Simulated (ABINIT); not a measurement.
Input of an ABINIT 10.8.3 (patched build) run:

The input run.abi:

```
# Pseudopotentials
pp_dirpath "./"
pseudos "Ba.GGA_PBE-JTH.xml, Si.GGA_PBE-JTH.xml"

# Structure
acell 4.0620253061 4.0620253061 5.40910811 Angstrom
rprim
     1.0000000000     0.0000000000     0.0000000000
    -0.5000000000     0.8660254038     0.0000000000
     0.0000000000     0.0000000000     1.0000000000
ntypat 2
znucl 56 14
natom 3
typat 1 2 2
xred
     0.0000000000     0.0000000000     0.0000000000
     0.3333333333     0.6666666667     0.4357641500
     0.6666666667     0.3333333333     0.5642358500

# Plane-wave basis
ecut 15.0
pawecutdg 30.0

# k points
kptopt 1
ngkpt 10 10 6
nshiftk 1
shiftk 0.0 0.0 0.0

# Exchange and correlation
ixc -116133

# Bands and occupations
nband 13
occopt 3
tsmear 0.05 eV

# SCF cycle
nstep 100
tolvrs 1.0e-9

# Output
iomode 3
prtwf 0
prteig 0
prtebands 0
enunit 2
prtden 1
prtvha 1
prtvclmb 1
prtpot 1
```

Potentials or basis: JTH PAW PBE v2.0.

Command:

```console
$ abinit run.abi > log 2>&1
```

(1) What does it give for the largest force?

(2) Predict the pressure.

(3) Predict the band gap on the k mesh.

## Answers

(1) 0.037 eV/Å.

(2) -2.1 GPa.

(3) none (metal or under the smearing width).

Caveat: this set's barium file shifts pressures by 1.5 GPa and gaps by 0.1 eV against other sets; the PAW data sets were made with another functional, which shifts forces and pressure a little.

Run time: the PBEsol single point behind this (3 atoms in its input) needed 37 s of wall time on one thread of Arm Neoverse V2. The host was shared, so the time is rough.
